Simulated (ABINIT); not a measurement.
Crystal: InP.

```xyz
4
Lattice="4.1681 0.0000 0.0000 -2.0841 3.6097 0.0000 0.0000 0.0000 6.8400" Properties=species:S:1:pos:R:3 pbc="T T T"
In    0.0000    2.4065    0.0013
In    2.0841    1.2032    3.4213
P     0.0000    2.4065    2.5637
P     2.0841    1.2032    5.9837
```

Measurements of this composition are mostly on another form, of space group No. 216.

Base run:

```yaml
Program: ABINIT 10.8.3 (patched build)
Functional: PBEsol
Potentials_or_basis: JTH PAW PBE v2.0
Cutoff: 599 eV
k_mesh: 7 × 7 × 4
Occupations: fermi-dirac, width 0.05 eV
Spin: no spin polarisation
```

Its results: band gap on the k mesh 0.55 eV, direct; pressure -0.9 GPa.

**Question.** The run is repeated on the same cell with these changes: functional from PBEsol to r2SCAN; cutoff from 599 eV to 707 eV; fine-grid cutoff from 1197.3 eV to 1306.15 eV. What comes out?

**Answer.** Band gap on the k mesh 1.08 eV, direct; pressure -0.2 GPa.

Caveats: the PAW data sets were made with another functional, which shifts forces and pressure a little; spin-orbit coupling is left out, which moves the levels of the heavy elements.

Wall-clock times with 4 atoms in the input: PBEsol band structure, 2.5 min; r2SCAN band structure, 8.9 min. They ran on one thread of Arm Neoverse V2. Launch command: `abinit run.abi > log 2>&1`. The times give a sense of scale, and aren't a controlled comparison. The hosts were shared with other jobs.
